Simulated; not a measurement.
Runs of the program on CsI. It takes space group Pm-3m (No. 221, cubic). Conventional cell: a = 4.567 Å, b = 4.567 Å, c = 4.567 Å, α = 90.00°, β = 90.00°, γ = 90.00°. Cs (site symmetry m-3m) has 8 I at 3.95 Å as nearest neighbours. I (site symmetry m-3m) has 8 Cs at 3.95 Å as nearest neighbours.

```tsv
task	level	cell	k mesh	cutoff (eV)	gap on the mesh (eV)	pressure (GPa)
band structure	PBEsol	as given	6 × 6 × 6	91	(b)	-0.5
band structure	r2SCAN	as given	6 × 6 × 6	90	4.62	(a)
elastic constants	PBEsol	as given	5 × 5 × 5	97	3.76	(c)
elastic constants	PBE	as given	5 × 5 × 5	97	3.93	0.8
relaxation of cell and atoms	PBE+D3(BJ)	relaxed	6 × 6 × 6	-	3.89	0.0
```

Alike in all rows: potentials or basis all-electron LAPW, scalar-relativistic; no spin polarisation; smearing fermi-dirac 0.05 eV; basis error allowed 0.001 eV/atom.

Problem. Estimate the missing entries.

Solution. (a) 0.4; (b) 3.72; (c) -0.4.

Caveats: spin-orbit coupling is left out, which moves the levels of the heavy elements; an odd mesh through Γ misses points on the zone boundary, where band edges often lie (some runs).

A k mesh can miss the band edges, and the runs leave out spin-orbit coupling on Cs, I.

Wall time of the runs with 2 atoms in the input: PBE+D3(BJ) cell relaxation, 15 s; r2SCAN band structure, 19 s; PBEsol band structure, 20 s; PBEsol elastic-constant run, 53 s; PBE elastic-constant run, 54 s. They ran on one thread of Intel Xeon at 2.5 GHz (Skylake/Cascade Lake). This isn't a like-for-like benchmark. The hosts were shared with other jobs. The program was a development build.
